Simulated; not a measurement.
Write the native input for the program that does the following.

```
Task                                : band structure
Functional                          : revPBE
Potentials or basis                 : built-in PAW
Cutoff                              : 420 eV (not typed: the program's choice for these potentials)
k mesh                              : 10 × 10 × 10
Occupations                         : fermi-dirac, width 0.05 eV
Spin                                : no spin polarisation
Path                                : [["G", "X", "Y", "S", "G", "Z", "S1", "N", "P", "Y1", "Z"], ["X", "P"]]
Points for each segment of the path : 14
```

Crystal: BaO2.

```
Ba O
1.0
    -1.90080    1.90080    3.38930
     1.90080   -1.90080    3.38930
     1.90080    1.90080   -3.38930
Ba O
1 2
Direct
  0.00000 0.00000 0.00000
  0.60930 0.60930 0.00000
  0.39070 0.39070 0.00000
```

The input as run:

input.yaml

```yaml
crystal:
  lattice:
    - [-1.9008, 1.9008, 3.3893]
    - [1.9008, -1.9008, 3.3893]
    - [1.9008, 1.9008, -3.3893]
  atoms:
    - { symbol: Ba, position: [0.0, 0.0, 0.0] }
    - { symbol: O, position: [0.6093, 0.6093, 0.0] }
    - { symbol: O, position: [0.3907, 0.3907, 0.0] }
hamiltonian:
  xc: revpbe
  pseudopotentials: { kind: paw }
kpoints:
  mp_grid: { grid: [10, 10, 10] }
  band_path:
    path:
      - [[0.0, 0.0, 0.0], [0.0, 0.0, 0.5], [-0.1572616499, 0.1572616499, 0.5], [-0.3286308249, 0.3286308249, 0.3286308249], [0.0, 0.0, 0.0], [0.5, 0.5, -0.5], [0.3286308249, 0.6713691751, -0.3286308249], [0.0, 0.5, 0.0], [0.25, 0.25, 0.25], [0.5, 0.5, -0.1572616499], [0.5, 0.5, -0.5]]
      - [[0.0, 0.0, 0.5], [0.25, 0.25, 0.25]]
    npoints: 14
scf:
  occupations: { method: fermi_dirac, width: 0.05 }
  n_extra_bands: 7
output:
  forces: true
  stress: true
  eigenvalues: true
  fatbands: true
  write_density: true
  write_potential: true
  elf: true
  volumetric_format: npy
```

Potentials or basis: built-in PAW.

Run with:

```console
$ dft run input.yaml --threads 2 --pin off --max-ram 5632MiB --backend cpu --events-out ev --progress --plain --runs-dir out
```

It gave:

```
Pressure                : 5.4 GPa
Largest force           : 0.200 eV/Å
Band gap on the k mesh  : 2.38 eV, direct
Band gap along the path : 2.38 eV, direct
```

Caveat: the pressure holds a Pulay correction of +0.5 GPa for the finite cutoff; spin-orbit coupling is left out, which moves the levels of the heavy elements; the PAW data sets come from PBE, with cores solved anew for the run's functional, which leaves a small shift of forces and pressure.

Run time: 4.3 s on 2 threads of Arm Neoverse V2, with other jobs on the host, peak memory 0.37 GiB.
